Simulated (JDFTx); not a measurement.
CSO under changes of volume

One of the cells (25.353 Å³/atom); the others are scaled copies at fixed shape and fractional positions:

```
S O C
1.0
     3.29399    1.90179    2.02352
    -3.29399    1.90179    2.02352
     0.00000   -3.80357    2.02352
S O C
1 1 1
Direct
  0.54100 0.54100 0.54100
  0.99149 0.99149 0.99149
  0.79770 0.79770 0.79770
```

The cell comes from a database or a generator and needn't be the stable form of this composition.

```yaml
Program: JDFTx 1.7.0 (patched build)
Functional: PBE
Potentials_or_basis: PseudoDojo-SR-PBE-0.5-standard
Cutoff: 1143 eV
Density_cutoff: 4572 eV
k_mesh: 7 × 7 × 7
Occupations: fermi-dirac, width 0.05 eV
Spin: no spin polarisation
```

```csv
volume (Å³/atom),energy over the lowest point (meV/atom),pressure (GPa),gap on the mesh (eV)
23.831,18.27,4.2,5.07
24.338,?,?,?
24.845,1.56,1.1,4.97
25.353,0.00,-0.2,4.92
25.860,2.42,-1.4,4.87
26.367,8.35,-2.5,4.82
26.874,17.65,-3.4,4.77
```

**Question.** What does the run at 24.338 Å³/atom give?

**Answer.** Energy over the lowest point 7.50 meV/atom; pressure 2.6 GPa; gap on the mesh 5.02 eV.

Worked out: A Birch-Murnaghan fit of order 3 (a polynomial in V^(-2/3)) to the other rows has its minimum at 25.29 Å³/atom with B0 = V·E''(V) = 63 GPa and B' = 3.8 at fixed shape and positions, which overstates the stiffness. It gives 7.51 meV/atom at 24.338 Å³/atom, against the run's 7.50, and -dE/dV = 2.6 GPa, against 2.6. A straight line through the other rows of the gap, of slope -2.5 eV per unit of ln V, gives 5.02 eV, against the run's 5.02.

Energies are extrapolated to zero smearing.

Caveats: the empty levels aren't tightly converged; an odd mesh through Γ misses points on the zone boundary, where band edges often lie; the cores' own exchange energy is taken off the total, which shifts forces and pressure where cores overlap (some runs).

Timing: 7 timed runs behind this (PBE equation of state; inputs of 3 atoms) needed 2.8 to 3.6 min of wall time each (median 3 min), on one thread of Arm Neoverse V2. Launch command: `jdftx -c 1 -i CSO.in -o CSO.out`. The hosts were shared with other jobs.
